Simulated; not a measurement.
# InP: do energies and stresses tell the same story?

Level of theory: DFT r2SCAN, scalar-relativistic, plane waves, PAW.

Cutoff 500 eV; k points 6×6×4 on the computed 4-atom cell (Γ-centred); Gaussian smearing, width 0.02 eV; no spin polarisation.

Relaxed cell: P6_3mc, a = 4.170 Å, b = 4.170 Å, c = 6.844 Å, α = 90.00°, β = 90.00°, γ = 120.00°, 4 atoms in the primitive cell. This wurtzite form isn't the usual stable structure of the compound.

Energies at zero smearing and pressures from the stress tensor, at volumes with shape and atoms relaxed:
```json
{"V (Å³/atom)": "24.225", "E − E(first) (meV/atom)": "0.00", "P (GPa)": "4.81"}
{"V (Å³/atom)": "24.998", "E − E(first) (meV/atom)": "-16.73", "P (GPa)": "2.19"}
{"V (Å³/atom)": "25.771", "E − E(first) (meV/atom)": "-21.81", "P (GPa)": "-0.03"}
{"V (Å³/atom)": "26.545", "E − E(first) (meV/atom)": "-17.01", "P (GPa)": "-1.91"}
{"V (Å³/atom)": "27.318", "E − E(first) (meV/atom)": "-3.86", "P (GPa)": "-3.50"}
```

Question: Check P = −dE/dV between neighbouring volumes, and get the bulk modulus from the pressures alone.

Answer: With 1 eV/Å³ = 160.2 GPa:
| middle V (Å³/atom) | −ΔE/ΔV (GPa) | mean P (GPa) |
| --- | --- | --- |
| 24.612 | 3.467 | 3.504 |
| 25.385 | 1.053 | 1.084 |
| 26.158 | -0.994 | -0.968 |
| 26.931 | -2.725 | -2.702 |

The two differ by 0.04 GPa at most. The mean of two end pressures misses the average over a step by about ΔV² P″/12, up to 0.04 GPa here; with that taken off 0.00 GPa remains. Around V = 25.771 Å³/atom, the two neighbours give B = −V ΔP/ΔV = 25.771 × 4.10 / 1.546 = 68.4 GPa, against B0 = 68.1 GPa from the Birch–Murnaghan fit of the energies.

Wall times with 4 atoms in the input, where recorded: r2SCAN fixed-volume relaxation (4 runs), 52 to 81 s each on one thread of AMD EPYC 7571; r2SCAN cell relaxation, 93 s on one thread of Intel Xeon at 2.5 GHz (Skylake/Cascade Lake); r2SCAN single point, 3.6 min on one thread of AMD EPYC 7571. Each time covers all that its run computed. The hosts were shared, so the times are rough. The program was a development build.
